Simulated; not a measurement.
# SmS (Fm-3m): a series of runs

One crystal, SmS, is run at these levels: PBEsol, revPBE, BLYP, r2SCAN; tasks: phonons, elastic constants, band structure.

Program: an electronic-structure code. These are calculated values, not measurements. Logs are shortened: lines on timing, memory, paths and dates and some standing lists are left out, and cuts for length are marked.

**1. The crystal as given**

It takes space group Fm-3m (No. 225, cubic). The conventional cell has a = 5.880 Å, b = 5.880 Å, c = 5.880 Å, α = 90.00°, β = 90.00°, γ = 90.00°. Sm (site symmetry m-3m) has 6 S at 2.94 Å as nearest neighbours. Around S (site symmetry m-3m) lie 6 Sm at 2.94 Å.

**2. Phonons, PBEsol, collinear spin, ferromagnetic start**

Input file input.yaml:

```yaml
crystal:
  lattice:
    - [0.0, 2.94, 2.94]
    - [2.94, 0.0, 2.94]
    - [2.94, 2.94, 0.0]
  atoms:
    - { symbol: Sm, position: [0.5, 0.5, 0.5], spin: 5.0 }
    - { symbol: S, position: [0.0, 0.0, 0.0] }
hamiltonian:
  xc: pbesol
  pseudopotentials: { kind: paw }
magnetization:
  spin_polarized: true
kpoints:
  mp_grid: { grid: [6, 6, 6] }
scf:
  occupations: { method: fermi_dirac, width: 0.05 }
phonons:
  method: dfpt
  qmesh: [2, 2, 2]
  temperatures: { t_max: 1000, t_step: 100 }
  qpath:
    path:
      - [[0.0, 0.0, 0.0], [0.5, 0.0, 0.5], [0.5, 0.25, 0.75], [0.375, 0.375, 0.75], [0.0, 0.0, 0.0], [0.5, 0.5, 0.5], [0.625, 0.25, 0.625], [0.5, 0.25, 0.75], [0.5, 0.5, 0.5], [0.375, 0.375, 0.75]]
      - [[0.625, 0.25, 0.625], [0.5, 0.0, 0.5]]
    npoints: 8
```

Potentials or basis: built-in PAW.

The run is started by

```console
dft run input.yaml --threads 2 --pin off --max-ram 5632MiB --backend cpu --events-out ev --progress --plain --runs-dir out
```

The log of the run:

```text
Warning: where an SCF of this run starts from atoms to list the orders of its open shells, Sm (site 0, from 0) starts with 5.22 μB on its 4f shell, in the place of the 5.00 μB that the deck gives it: an open f shell starts with all that it can hold by Hund's first rule. To start from spheres of the given moment, type scf.initial_density.shell_occupations: []
Warning: RAYON_NUM_THREADS=2 ignored (pool sized by the plan → 2); use --threads N
band count auto-derived: 19 (N_el = 22.0; filled up to band 11; 18 by the electrons, moments and atoms)
Engine: dft, aarch64-unknown-linux-gnu
Pseudopotentials: kind: paw
Pseudopotential: Sm, paw, valence charge 16, recommended cutoff 420 eV (normal), Sm.paw
Pseudopotential: S, paw, valence charge 6, recommended cutoff 420 eV (normal), S.paw
Functional definition: PBEsol
  exchange = pbesol_x
  correlation = pbesol_c
Crystal: 2 atoms, lattice volume = 50.824 Å³
Basis set: ecut = 420 eV, 965 PW (Γ), exchange–correlation on 60×60×60 points (8 copies of the dense FFT grid, shifted against one another)
Bands: 19, of which v1, the nominal top of the filled ones, is band 11 counted from 1 (10 counted from 0)
Symmetry: 48 space group operations
Space group: Fm-3m (ITA 225), of the structure as read, at distance tolerance 3.7e-5 Å
Magnetic group: BNS 225.116 (UNI 1618), of the structure as read, at distance tolerance 3.7e-5 Å
k-points: 16 of 216
Non-local potential: Sm, projectors of the file, l = 0: 3, l = 1: 2, l = 2: 2, l = 3: 3
Non-local potential: S, projectors of the file, l = 0: 2, l = 1: 2, l = 2: 2
PAW form: soft (Blöchl's): semilocal exchange-correlation on the pseudo side does not see the compensation charge
PAW frozen core: Sm, regenerated for the run's functional, and the local potential with it (the file was generated under x = pbe(κ = 0.804, μ = 0.2195149727645171), c = pbe(β = 0.06672455060314922))
PAW frozen core: S, regenerated for the run's functional, and the local potential with it (the file was generated under x = pbe(κ = 0.804, μ = 0.2195149727645171), c = pbe(β = 0.06672455060314922))
PAW one-centre angular grid: Sm, 590 points (default); XC on 64 Gauss nodes
PAW one-centre angular grid: S, 110 points (default); XC on 64 Gauss nodes
Initial density: superposition of atomic densities (chi_scale 0.1, normalization cell, long waves kept (reshape's long-wave potential 0.00 eV rms))
Initial wavefunctions: pseudopotential atomic-orbital guess
Functional: x = pbesol(κ = 0.804, μ = 0.12345679012345678), c = pbesol(β = 0.046)
SCF 1 converged in 16 iterations: F = -9034.072739 eV  dr2 = 6.60e-9
a single point of the input's cell can leave the moments in the input for a lower state (scf.lower_state_search): this run first made a single point of its cell. This run's own SCFs start from the density of the state that the single point found, with the moments in the input. The single point stayed on the moments in the input.
Initial density: read from a saved state, or passed on in memory by an earlier SCF of this step, an earlier step, the calling program or the single point that the run made first
Starting moments: Σ|m| = 5 μB on 1 of 2 sites; this step starts from the density that it was given
iter 1 solved again at ethr=1.62e-8 eV; its pass at ethr=3.10e-3 eV (dr2=3.57e-6 eV) is discarded
SCF iter   1: F=—  HF=-9034.072739 eV  |F-HF|=—  |Δ(HF+E_count)|=         —  Δρ=1.23e-6 (↑1.23e-6 ↓3.43e-7)  dr2=1.31e-9  dr2_m=1.07e-10  M=5.929 μB ∫|m|=6.068 μB  β_m=0.65  ethr=1.62e-8  ⟨swp⟩=3.4  Hψ=4845  notcnv=0
preconditioner: auto → Kerker (q_TF=auto, 2.373 Å⁻¹)  [metal: Δε(μ)=0.006 eV  Ē_g=11.218 eV  σ=0.050 eV  W_gap=0.03  n_scr=14 (ndim 8)  ℏωp=23.3 eV  f_vac=0.000  D(μ)=10.70/eV (n_scr^D=180)]
spin=Collinear: Kerker preconditioning applied to the charge; magnetization (m = ρ↑ − ρ↓) channel mixes plain (no charge-response kernel on spin).
SCF iter   2: F=—  HF=-9034.072739 eV  |F-HF|=—  |Δ(HF+E_count)|=   2.64e-7  Δρ=5.28e-7 (↑5.28e-7 ↓1.49e-7)  dr2=6.58e-11  dr2_m=4.58e-11  M=5.929 μB ∫|m|=6.068 μB  β_m=0.37  ethr=5.97e-12  ⟨swp⟩=2.7  Hψ=1085  notcnv=0
SCF iter   3: F=—  HF=-9034.072739 eV  |F-HF|=—  |Δ(HF+E_count)|=  2.18e-11  Δρ=1.36e-7 (↑9.32e-8 ↓1.36e-7)  dr2=4.00e-11  dr2_m=2.15e-12  M=5.929 μB ∫|m|=6.068 μB  β_m=0.64  ethr=1.00e-12  ⟨swp⟩=2.3  Hψ=853  notcnv=0
SCF iter   4: F=—  HF=-9034.072739 eV  |F-HF|=—  |Δ(HF+E_count)|=  9.09e-12  Δρ=2.11e-7 (↑2.11e-7 ↓2.92e-8)  dr2=1.54e-11  dr2_m=5.20e-12  M=5.929 μB ∫|m|=6.068 μB  β_m=0.82  ethr=1.00e-12  ⟨swp⟩=1.5  Hψ=752  notcnv=0
SCF iter   5: F=—  HF=-9034.072739 eV  |F-HF|=—  |Δ(HF+E_count)|=  2.73e-11  Δρ=4.44e-8 (↑4.44e-8 ↓1.60e-8)  dr2=4.86e-13  dr2_m=3.04e-13  M=5.929 μB ∫|m|=6.068 μB  β_m=0.87  ethr=1.00e-12  ⟨swp⟩=1.5  Hψ=705  notcnv=0
SCF iter   6: F=-9034.072739 eV  HF=-9034.072739 eV  |F-HF|=0.00e0  |Δ(HF+E_count)|=  7.28e-12  Δρ=7.72e-8 (↑7.72e-8 ↓1.52e-8)  dr2=3.33e-12  dr2_m=8.53e-13  M=5.929 μB ∫|m|=6.068 μB  ethr=1.00e-12  ⟨swp⟩=3.9  Hψ=2262  notcnv=0
SCF 2 converged in 6 iterations: F = -9034.072739 eV  dr2 = 3.33e-12
iter 1 solved again at ethr=1.42e-7 eV; its pass at ethr=3.10e-3 eV (dr2=3.12e-5 eV) is discarded
SCF iter   1: F=—  HF=-9034.072739 eV  |F-HF|=—  |Δ(HF+E_count)|=         —  Δρ=2.86e-7 (↑2.86e-7 ↓1.11e-7)  dr2=6.22e-11  dr2_m=8.54e-12  M=5.929 μB ∫|m|=6.068 μB  β_m=0.30  ethr=1.42e-7  ⟨swp⟩=2.9  Hψ=4683  notcnv=0
eigensolver tolerance schedule: the retry pair's looser diagonalisation over-reported the residual by 500743.77 of it (diagonalisation noise at an unbounded share of the residual, at the tolerance the schedule requests for it); recorded, not acted on — ethr = c·dr2/N_el stays at c = 1.0e-1
spin=Collinear: Kerker preconditioning applied to the charge; magnetization (m = ρ↑ − ρ↓) channel mixes plain (no charge-response kernel on spin).
SCF iter   2: F=—  HF=-9034.072739 eV  |F-HF|=—  |Δ(HF+E_count)|=   2.69e-7  Δρ=3.71e-7 (↑3.71e-7 ↓4.62e-8)  dr2=8.01e-11  dr2_m=1.36e-11  M=5.929 μB ∫|m|=6.068 μB  β_m=0.30  ethr=1.00e-12  ⟨swp⟩=3.7  Hψ=1343  notcnv=0
SCF iter   3: F=-9034.072739 eV  HF=-9034.072739 eV  |F-HF|=5.46e-12  |Δ(HF+E_count)|=  1.46e-11  Δρ=7.78e-8 (↑7.78e-8 ↓3.45e-8)  dr2=4.35e-12  dr2_m=5.53e-13  M=5.929 μB ∫|m|=6.068 μB  ethr=1.00e-12  ⟨swp⟩=2.5  Hψ=1869  notcnv=0
SCF 3 converged in 3 iterations: F = -9034.072739 eV  dr2 = 4.35e-12
phonons: the bands overlap, so this run is a metal and interpolates without the dipole-dipole term. If the crystal is really an insulator or semiconductor, its LO-TO splitting is missing
NSCF: frozen V_eff on 16 k-points
NSCF: frozen V_eff on 30 k-points
DFPT response loops at q = (0, 0, 0) (fractional): preconditioner auto → Kerker (q_TF=auto, 2.373 Å⁻¹) (partly filled bands, converged f_vac=0.000); β = 1.00, the filter's whole step (`scf.mixing.beta` (0.30) is not read by the response loops under this deck's `scf.mixing.preconditioner`; to damp them name `kerker` or `kerker_dos`, under which they read `scf.mixing.beta`, and type it under 1.00, their step now; both keys bind the ground state too); Anderson in place of MSR1
NSCF: frozen V_eff on 136 k-points
DFPT response loops at q = (0, 0, -0.5) (fractional): preconditioner auto → Kerker (q_TF=auto, 2.373 Å⁻¹) (partly filled bands, converged f_vac=0.000); β = 1.00, the filter's whole step (`scf.mixing.beta` (0.30) is not read by the response loops under this deck's `scf.mixing.preconditioner`; to damp them name `kerker` or `kerker_dos`, under which they read `scf.mixing.beta`, and type it under 1.00, their step now; both keys bind the ground state too); Broyden in place of MSR1
NSCF: frozen V_eff on 92 k-points
DFPT response loops at q = (0, -0.5, -0.5) (fractional): preconditioner auto → Kerker (q_TF=auto, 2.373 Å⁻¹) (partly filled bands, converged f_vac=0.000); β = 1.00, the filter's whole step (`scf.mixing.beta` (0.30) is not read by the response loops under this deck's `scf.mixing.preconditioner`; to damp them name `kerker` or `kerker_dos`, under which they read `scf.mixing.beta`, and type it under 1.00, their step now; both keys bind the ground state too); Anderson in place of MSR1
SCF converged after 6 iterations
Magnetization: 5.9286 μB (13.9643 up, 8.0357 down)
Absolute magnetization: 6.0683 μB (∫|ρ↑−ρ↓|, with the PAW one-centre terms)
Spin contamination: 0.0146 ħ² per cell (⟨S²⟩ above its minimum at these occupations)
Per-site moments (μB) at R_I (Å): [(5.6531986774474525, 1.21275), (-0.06137360999775404, 1.21275)]
Free energy (F): -9034.072739 eV
Harris-Foulkes:  -9034.072739 eV  (|F-HF|=0.00e0)
Internal energy: -9033.988009 eV  (E = F + TS)
E sigma→0 (E₀):  -9034.030374 eV
Entropy (-TS):   -0.084730 eV (-42.365 meV/atom)
Fermi energy:    10.680592 eV
--- Per-component energies (eV) ---
  E_band       = -4.457738
  E_kinetic    = 440.875786
  E_local      = -1683.963875  (includes V_loc(G=0)·N_el)
  E_nonlocal   = 433.994236
  E_hartree    = 654.212666
  E_xc         = -271.333287
  E_vxc        = -279.761888  (∫ρ·V_xc dr)
  E_paw        = -6712.873373  (= ΣΔE_a)
  E_vpaw       = -224.027239  (= ΣTr[D̂ρ^β])
  E_aug_tail   = 0.000001  (compensation charges beyond the density's cutoff)
  E_ewald      = -1895.473871
  E_core_change = 0.573707  (= ΣΔE_core)
  E_smearing   = -0.084730  (= −TS)
  E_closure    = -0.000000  (closes the sum)
  Σ components = -9034.072739   (vs F -9034.072739, Δ=0.00e0)
--- Band table (eV; the first three rows and the last of 32) ---
  k-point 0 ↑: bands = ["-29.3165", "-8.8191", "-8.8191", "-8.8191", "-2.8289", "7.9209", "7.9209", "7.9209", "10.4892", "10.4979", "10.4979", "10.4979", "11.0066", "11.0066", "11.0066", "11.5867", "11.5867", "11.5867", "11.7133"]
  k-point 1 ↑: bands = ["-29.3114", "-8.9437", "-8.8272", "-8.8272", "-2.5830", "7.0124", "7.5432", "7.5432", "10.4330", "10.4330", "10.4381", "10.4993", "10.7224", "10.7527", "10.7527", "11.8704", "12.1332", "12.1332", "13.0461"]
  k-point 2 ↑: bands = ["-29.3013", "-9.1732", "-8.8433", "-8.8433", "-2.0846", "5.7257", "6.9526", "6.9526", "10.3636", "10.3636", "10.4049", "10.5020", "10.6073", "10.6073", "10.6637", "12.5670", "13.3637", "13.3637", "14.6342"]
  k-point 15 ↓: bands = ["-26.6944", "-7.1799", "-7.0609", "-7.0575", "-2.2490", "6.9127", "7.0912", "7.3902", "11.5295", "13.6968", "14.2397", "14.2563", "14.2954", "14.3176", "14.4373", "14.6800", "15.0900", "15.1786", "15.8745"]
--- Phonons (Γ-DFPT): 2 representative perturbations + reference (Σ response iterations 11) ---
  ASR residual: 6.687e-5 → 0.000e0 eV/Å²; symmetrization residual: 3.726e-11 eV/Å²
  ASR residual per site (eV/Å²): 6.69e-5 2.90e-6
  Γ frequencies (cm⁻¹): 0.00 0.00 0.00 192.69 192.69 192.69
--- Phonons (arbitrary-q DFPT): 3 irreducible q on the 2×2×2 mesh ---
  q = [0.0000, 0.0000, 0.0000] (star 1, of the zone-centre solve; hermiticity 5.97e-12, symmetrization 1.03e-11): -0.00 0.00 0.00 192.69 192.69 192.69
  q = [0.0000, 0.0000, -0.5000] (star 4, 2 solved perturbations on 68 of 216 k-point pairs; hermiticity 1.11e-13, symmetrization 4.66e-12): 82.55 82.55 119.50 196.51 196.51 224.45
  q = [0.0000, -0.5000, -0.5000] (star 3, 4 solved perturbations in 76 linear systems a pass and spin channel, the states on 46 of 216 k-point pairs; hermiticity 1.51e-10, symmetrization 4.85e-13): 77.59 77.59 98.39 192.78 192.78 206.83
  sum rule: each row above includes the acoustic sum rule's correction from the zone centre's row sums; it moved no ω² by more than (0.35 cm⁻¹)²
  mesh force constants: q→R imaginary residual 2.69e-17; ASR residual 6.687e-5 → 0.000e0 eV/Å²; symmetrization residual 2.665e-15 eV/Å²
  interpolated dispersion: 82 rows × 6 modes
  density of states and harmonic sums: on the 18×18×18 q-mesh, interpolated from the force constants of a 2×2×2 supercell (no non-analytic term)
  largest difference from the sums on the solved wave vectors: F 8.55e-2 eV, S 1.18e-4 and C_V 3.23e-5 eV/K
  zero-point energy: 0.053136 eV/cell   skipped modes (ω ≤ 0): 3   left out of the sums: 8.57e-5 of the cell's modes: C_V's classical limit lies that fraction below 3 k_B per atom; for a crystal, a wire or a layer, F and S can be off by more, and a phonons.interpolated_qmesh denser along its periods is the remedy for the sampling
```

It took 35 s on 2 threads of Arm Neoverse V1, shared host; peak memory 0.98 GiB.

Results:

| Property | Result |
| --- | --- |
| Free energy | -9034.0727 eV |
| Band gap on the k mesh | none (metal or under the smearing width) |
| Net moment | 5.93 μB per cell |
| Absolute moment | 6.07 μB per cell |
| Site moments | Sm +5.65; S -0.06 μB |

Caveat: the magnetic or orbital state may not be the lowest; this version of the program is known to err on some quantities of such runs, which are left out of the summary and shouldn't be taken from the log; spin-orbit coupling is left out, which moves the levels of the heavy elements; without U or exact exchange the f levels are misplaced, which can close gaps and shift moments and volumes; the PAW data sets come from PBE, with cores solved anew for the run's functional, which leaves a small shift of forces and pressure. With open d or f shells a metallic result of PBEsol can be an artefact of self-interaction; +U or a hybrid may open a gap.

**3. Elastic constants, PBEsol, collinear spin, ferromagnetic start**

Input file input.yaml:

```yaml
crystal:
  lattice:
    - [0.0, 2.94, 2.94]
    - [2.94, 0.0, 2.94]
    - [2.94, 2.94, 0.0]
  atoms:
    - { symbol: Sm, position: [0.5, 0.5, 0.5], spin: 5.0 }
    - { symbol: S, position: [0.0, 0.0, 0.0] }
hamiltonian:
  xc: pbesol
  pseudopotentials: { kind: paw }
magnetization:
  spin_polarized: true
kpoints:
  mp_grid: { grid: [6, 6, 6] }
scf:
  occupations: { method: fermi_dirac, width: 0.05 }
output:
  forces: true
  stress: true
elastic:
  mode: relaxed_ion
  stencil: two_point
```

Potentials or basis: built-in PAW.

The run is started by

```console
dft run input.yaml --threads 2 --pin off --max-ram 5632MiB --backend cpu --events-out ev --progress --plain --runs-dir out
```

Run time: 15 s. Hardware: 2 threads of Arm Neoverse V1, shared host; peak memory 0.41 GiB.

The run converged. Its results:

| Property | Result |
| --- | --- |
| Free energy | -9034.0727 eV |
| Pressure | -5.0 GPa |
| Band gap on the k mesh | none (metal or under the smearing width) |
| Net moment | 5.93 μB per cell |
| Absolute moment | 6.07 μB per cell |
| Site moments | Sm +5.65; S -0.06 μB |

Levels at points of the mesh, in eV from the Fermi level:
Spin up:
```
             k point  band 12  band 13  band 14  band 15  band 16  band 17
  (0.00, 0.00, 0.00)    -0.18     0.33     0.33     0.33     0.91     0.91
 (0.00, 0.00, -0.50)    -0.18    -0.11    -0.11    -0.01     3.08     3.26
(0.00, -0.50, -0.50)    -0.21    -0.14     0.00     0.11     0.11     3.04
```
Spin down:
| k point | band 6 | band 7 | band 8 | band 9 | band 10 | band 11 |
| --- | --- | --- | --- | --- | --- | --- |
| (0.00, 0.00, 0.00) | -2.59 | -2.59 | -2.59 | 1.64 | 1.64 | 1.64 |
| (0.00, 0.00, -0.50) | -5.22 | -3.85 | -3.85 | 2.56 | 3.43 | 3.43 |
| (0.00, -0.50, -0.50) | -3.64 | -2.90 | -2.90 | -0.42 | 3.47 | 3.56 |

Caveat: the cell is more than 3 GPa from zero pressure, which shifts response properties; the magnetic or orbital state may not be the lowest; this version of the program is known to err on some quantities of such runs, which are left out of the summary and shouldn't be taken from the log; spin-orbit coupling is left out, which moves the levels of the heavy elements; without U or exact exchange the f levels are misplaced, which can close gaps and shift moments and volumes; the PAW data sets come from PBE, with cores solved anew for the run's functional, which leaves a small shift of forces and pressure. The state reached can hang on the start; a lower one may exist.

**4. Band structure, revPBE, collinear spin, ferromagnetic start**

Input file input.yaml:

```yaml
crystal:
  lattice:
    - [0.0, 2.94, 2.94]
    - [2.94, 0.0, 2.94]
    - [2.94, 2.94, 0.0]
  atoms:
    - { symbol: Sm, position: [0.5, 0.5, 0.5], spin: 5.0 }
    - { symbol: S, position: [0.0, 0.0, 0.0] }
hamiltonian:
  xc: revpbe
  pseudopotentials: { kind: paw }
magnetization:
  spin_polarized: true
kpoints:
  mp_grid: { grid: [8, 8, 8] }
  band_path:
    path:
      - [[0.0, 0.0, 0.0], [0.5, 0.0, 0.5], [0.5, 0.25, 0.75], [0.375, 0.375, 0.75], [0.0, 0.0, 0.0], [0.5, 0.5, 0.5], [0.625, 0.25, 0.625], [0.5, 0.25, 0.75], [0.5, 0.5, 0.5], [0.375, 0.375, 0.75]]
      - [[0.625, 0.25, 0.625], [0.5, 0.0, 0.5]]
    npoints: 14
scf:
  occupations: { method: fermi_dirac, width: 0.05 }
  n_extra_bands: 6
output:
  forces: true
  stress: true
  eigenvalues: true
  fatbands: false
```

The run is started by

```console
dft run input.yaml --threads 2 --pin off --max-ram 5632MiB --backend cpu --events-out ev --progress --plain --runs-dir out
```

Wall time 8.9 s (2 threads of Arm Neoverse V1, shared host); peak memory 0.37 GiB.

Results (log left out):

- Free energy: -9160.9191 eV
- Pressure: 0.1 GPa
- Band gap on the k mesh: none (metal or under the smearing width)
- Net moment: 5.96 μB per cell
- Absolute moment: 6.11 μB per cell
- Site moments: Sm +5.67; S -0.07 μB

Levels at the corners of the path, in eV from the Fermi level:
Spin up:
| point | band 10 | band 11 | band 12 | band 13 | band 14 | band 15 | band 16 | band 17 |
| --- | --- | --- | --- | --- | --- | --- | --- | --- |
| Γ | -0.34 | -0.34 | -0.14 | 0.29 | 0.29 | 0.29 | 0.90 | 0.90 |
| X | -0.46 | -0.34 | -0.34 | -0.17 | 0.05 | 0.06 | 0.06 | 2.99 |
| W | -0.49 | -0.33 | -0.21 | -0.21 | -0.11 | 0.05 | 1.85 | 1.85 |
| K | -0.46 | -0.34 | -0.22 | -0.19 | -0.08 | 0.05 | 0.73 | 3.65 |
| Γ | -0.34 | -0.34 | -0.14 | 0.29 | 0.29 | 0.29 | 0.90 | 0.90 |
| L | -0.49 | -0.34 | -0.27 | -0.13 | -0.13 | 0.03 | 3.07 | 3.22 |
| U | -0.46 | -0.34 | -0.22 | -0.19 | -0.08 | 0.05 | 0.73 | 3.65 |
| W | -0.49 | -0.33 | -0.21 | -0.21 | -0.11 | 0.05 | 1.85 | 1.85 |
| L | -0.49 | -0.34 | -0.27 | -0.13 | -0.13 | 0.03 | 3.07 | 3.22 |
| K | -0.46 | -0.34 | -0.22 | -0.19 | -0.08 | 0.05 | 0.73 | 3.65 |
| U | -0.46 | -0.34 | -0.22 | -0.19 | -0.08 | 0.05 | 0.73 | 3.65 |
| X | -0.46 | -0.34 | -0.34 | -0.17 | 0.05 | 0.06 | 0.06 | 2.99 |
Spin down:
| point | band 4 | band 5 | band 6 | band 7 | band 8 | band 9 | band 10 | band 11 | band 12 | band 13 |
| --- | --- | --- | --- | --- | --- | --- | --- | --- | --- | --- |
| Γ | -17.63 | -13.63 | -2.74 | -2.74 | -2.74 | 1.69 | 1.69 | 1.69 | 1.85 | 2.57 |
| X | -17.79 | -13.31 | -3.74 | -3.03 | -3.03 | -0.32 | 3.38 | 3.53 | 3.67 | 3.69 |
| W | -17.88 | -13.01 | -4.11 | -3.58 | -3.58 | 2.06 | 2.06 | 3.38 | 3.61 | 3.66 |
| K | -17.75 | -13.02 | -4.04 | -3.69 | -3.50 | 1.00 | 3.23 | 3.42 | 3.56 | 3.60 |
| Γ | -17.63 | -13.63 | -2.74 | -2.74 | -2.74 | 1.69 | 1.69 | 1.69 | 1.85 | 2.57 |
| L | -17.67 | -12.52 | -5.26 | -3.95 | -3.95 | 2.62 | 3.46 | 3.46 | 3.48 | 3.65 |
| U | -17.75 | -13.02 | -4.04 | -3.69 | -3.50 | 1.00 | 3.23 | 3.42 | 3.56 | 3.60 |
| W | -17.88 | -13.01 | -4.11 | -3.58 | -3.58 | 2.06 | 2.06 | 3.38 | 3.61 | 3.66 |
| L | -17.67 | -12.52 | -5.26 | -3.95 | -3.95 | 2.62 | 3.46 | 3.46 | 3.48 | 3.65 |
| K | -17.75 | -13.02 | -4.04 | -3.69 | -3.50 | 1.00 | 3.23 | 3.42 | 3.56 | 3.60 |
| U | -17.75 | -13.02 | -4.04 | -3.69 | -3.50 | 1.00 | 3.23 | 3.42 | 3.56 | 3.60 |
| X | -17.79 | -13.31 | -3.74 | -3.03 | -3.03 | -0.32 | 3.38 | 3.53 | 3.67 | 3.69 |

Caveat: the magnetic or orbital state may not be the lowest; spin-orbit coupling is left out, which moves the levels of the heavy elements; without U or exact exchange the f levels are misplaced, which can close gaps and shift moments and volumes; the PAW data sets come from PBE, with cores solved anew for the run's functional, which leaves a small shift of forces and pressure.

(Part 1 of 3 ends here.)
